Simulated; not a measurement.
NiS (Millerite):

```
Ni S
1.0
     4.80950    2.77677    1.04997
    -4.80950    2.77677    1.04997
     0.00000   -5.55353    1.04997
Ni S
3 3
Direct
  0.26362 0.00019 0.00019
  0.00019 0.00019 0.26362
  0.00019 0.26362 0.00019
  0.39160 0.72880 0.72880
  0.72880 0.72880 0.39160
  0.72880 0.39160 0.72880
```

| Property | Result |
| --- | --- |
| Program | unnamed code |
| Task | relaxation of cell and atoms |
| Functional | revPBE |
| Dispersion | D3(BJ) |
| Potentials or basis | built-in PAW |
| Cutoff | 420 eV (not typed: the program's choice for these potentials) |
| k mesh | 9 × 9 × 9 |
| Occupations | fermi-dirac, width 0.05 eV |
| Spin | collinear spin, ferromagnetic start |
| Starting moments | [1.0, 1.0, 1.0, 0.0, 0.0, 0.0] μB |

At the start: volume 14.02 Å³/atom.

Where does the relaxation end?

It ends after 6 steps and the volume is 13.20 Å³/atom (-5.9 %); space group R3m (No. 160, to 0.05 Å); moment 0.00 μB per cell.

Step by step:
```tsv
step	energy change (eV)	largest force (eV/Å)	volume (Å³)
1	0.0000	0.2710	84.13
2	-0.0963	0.1712	81.53
3	-0.1280	0.0459	78.88
4	-0.1287	0.0135	79.23
5	-0.1288	0.0016	79.20
6	-0.1272	0.0015	79.20
```

Final structure:
```cif
data_structure
_symmetry_space_group_name_H-M 'P 1'
_symmetry_Int_Tables_number 1
_cell_length_a 5.5340
_cell_length_b 5.5340
_cell_length_c 5.5340
_cell_angle_alpha 116.610
_cell_angle_beta 116.610
_cell_angle_gamma 116.610
_cell_volume 79.20
loop_
_atom_site_label
_atom_site_type_symbol
_atom_site_fract_x
_atom_site_fract_y
_atom_site_fract_z
_atom_site_occupancy
Ni1 Ni 0.27031 0.00297 0.00297 1
Ni2 Ni 0.00297 0.00297 0.27031 1
Ni3 Ni 0.00297 0.27031 0.00297 1
S1 S 0.38686 0.72505 0.72505 1
S2 S 0.72505 0.72505 0.38686 1
S3 S 0.72505 0.38686 0.72505 1
```

Caveat: the plane-wave basis is chosen anew once the cell has moved, so the energies of steps on either side of that aren't comparable; the PAW data sets come from PBE, with cores solved anew for the run's functional, which leaves a small shift of forces and pressure; the starting moments weren't kept.

Run time: the revPBE+D3(BJ) cell relaxation behind this (6 atoms in its input) took 2.3 min of wall time on 2 threads of Intel Xeon Platinum 8488C (Sapphire Rapids), with a peak memory of 0.81 GiB. Command: `dft run input.yaml --threads 2 --pin off --max-ram 5632MiB --backend cpu --events-out ev --progress --plain --runs-dir out`. The host was shared, and the program was a development build.
